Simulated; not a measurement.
InP, space group P6_3mc, a projected density of states

Computed with the program's Python interface.

The script, `pdos_inp.py`:
```python
"""Projected density of states of InP."""

import warnings

import dft as az
import numpy as np

warnings.simplefilter("ignore", az.DeckWarning)

system = (
    az.Lattice.from_parameters(4.168111, 4.168111, 6.83999, alpha=90.0, beta=90.0, gamma=120.0)
    .atom("In", (2 / 3, 1 / 3, 0.500196))
    .atom("In", (1 / 3, 2 / 3, 0.000196))
    .atom("P", (2 / 3, 1 / 3, 0.874805))
    .atom("P", (1 / 3, 2 / 3, 0.374805))
)

base = (
    system.calculation()
    .kpoints(6, 6, 4)
    .occupations("fermi_dirac", width=50 * az.meV)
    .basis(510)
    .functional("lda")
    .scf(extra_bands=14)
    .density_of_states(projected=True, method="smearing", broadening_width=0.15, energy_step=0.1)
)
planned = base.session().plan(threads=1)
facts = planned.describe()
print("plan:", facts["n_bands"], "bands,", len(facts["kpoints_frac"]), "k-points, plane waves", facts["n_pw_range"], "grid", facts["fft_dense"])
res = planned.execute()
r = res.report

dos = res.density_of_states()
energy = np.asarray(dos.energies_ev) - dos.fermi_ev
curves = {}
for site in res.projected_density_of_states().sites:
    for shell in site.shells:
        weight = sum(np.sum(curve.g_bin_mean_per_ev, axis=0) for curve in shell.curves)
        name = f"{site.species} {shell.label}"
        curves[name] = curves.get(name, 0) + weight

step = energy[1] - energy[0]
windows = [(-8, -4), (-4, 0), (0, 6)]
print("states by shell in windows of E - E_F (eV):", windows)
for name, g in curves.items():
    print(f"{name:8s}", " ".join(f"{step * g[(energy >= a) & (energy < b)].sum():8.3f}" for a, b in windows))
filled = (energy < 0) & (energy > -8)
for name, g in curves.items():
    if g[filled].sum() * step > 0.5:
        print(f"centre of {name}: {np.average(energy[filled], weights=g[filled]):.2f} eV")
```

```console
$ python pdos_inp.py
plan: 32 bands, 21 k-points, plane waves [2670, 2743] grid [32, 32, 54]
states by shell in windows of E - E_F (eV): [(-8, -4), (-4, 0), (0, 6)]
In 5S       1.338    0.270    1.554
In 5P       0.275    2.162    5.177
In 4D       0.024    0.082    0.028
P 3S        0.239    0.153    0.908
P 3P        1.601    5.793    2.804
centre of In 5S: -5.06 eV
centre of In 5P: -2.66 eV
centre of P 3P: -2.79 eV
```

Caveats:
- Semilocal gaps usually lie well under measured ones.
- In a crystal with a gap the Fermi level's place inside it depends on smearing and mesh.
- The crystal has a gap of about 0.42 eV on the mesh; any density of states at or just above the Fermi level is the tail of the broadening.
- This cell is a computed structure, which may not be the phase found in nature.
- Curves are summed over the cell's atoms. Only shells that the potentials hold have channels, so projections don't add up to the total, least of all where a shell is missing (p of most metals); heights and places of peaks move with the mesh.
- The density of states is complete only as far up as bands were computed.
- A band centre counts only the states inside the window taken.
- The whole script took 12 s on 1 thread of Arm Neoverse V1 (shared host), peak memory 0.42 GiB.
